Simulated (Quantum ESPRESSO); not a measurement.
InAs under changes of volume

One of the cells (28.529 Å³/atom); the others are scaled copies at fixed shape and fractional positions:

```
In As
1.0
     4.31140    0.00000    0.00000
    -2.15570    3.73378    0.00000
     0.00000    0.00000    7.08879
In As
2 2
Direct
  0.33333 0.66667 0.00059
  0.66667 0.33333 0.50059
  0.33333 0.66667 0.37491
  0.66667 0.33333 0.87491
```

Measurements of this composition are mostly on another form, of space group No. 216.

- Program: Quantum ESPRESSO 7.5
- Functional: r2SCAN
- Potentials or basis: SG15 PBE 1.2
- Cutoff: 952 eV
- Density cutoff: 3810 eV
- k mesh: 6 × 6 × 3
- Occupations: fermi-dirac, width 0.05 eV
- Spin: no spin polarisation

```csv
volume (Å³/atom),energy over the lowest point (meV/atom),pressure (GPa)
26.817,15.81,3.4
27.387,?,?
27.958,0.76,0.7
28.529,0.00,-0.4
29.099,3.13,-1.5
29.670,9.71,-2.4
30.240,19.38,-3.2
```

Problem. What does the run at 27.387 Å³/atom give?

Solution. Energy over the lowest point 5.87 meV/atom; pressure 2.0 GPa.

Worked out: A Birch-Murnaghan fit of order 3 (a polynomial in V^(-2/3)) to the other rows has its minimum at 28.35 Å³/atom with B0 = V·E''(V) = 56 GPa and B' = 4.6 at fixed shape and positions, which overstates the stiffness. It gives 5.86 meV/atom at 27.387 Å³/atom, against the run's 5.87, and -dE/dV = 2.1 GPa, against 2.0.

Energies are extrapolated to zero smearing.

Caveats: the potentials were made for another functional, which shifts forces and pressure.

Time and hardware: 7 timed runs behind this (r2SCAN single point; inputs of 4 atoms) took 5.9 to 7.4 min of wall time each (median 7.3 min), on 2 MPI ranks of AMD EPYC 7R43 (Zen 3). Launch command: `OMP_NUM_THREADS=1 mpirun -n 2 pw.x -nk 2 -in pw.in > pw.out`. The hosts were shared with other jobs.
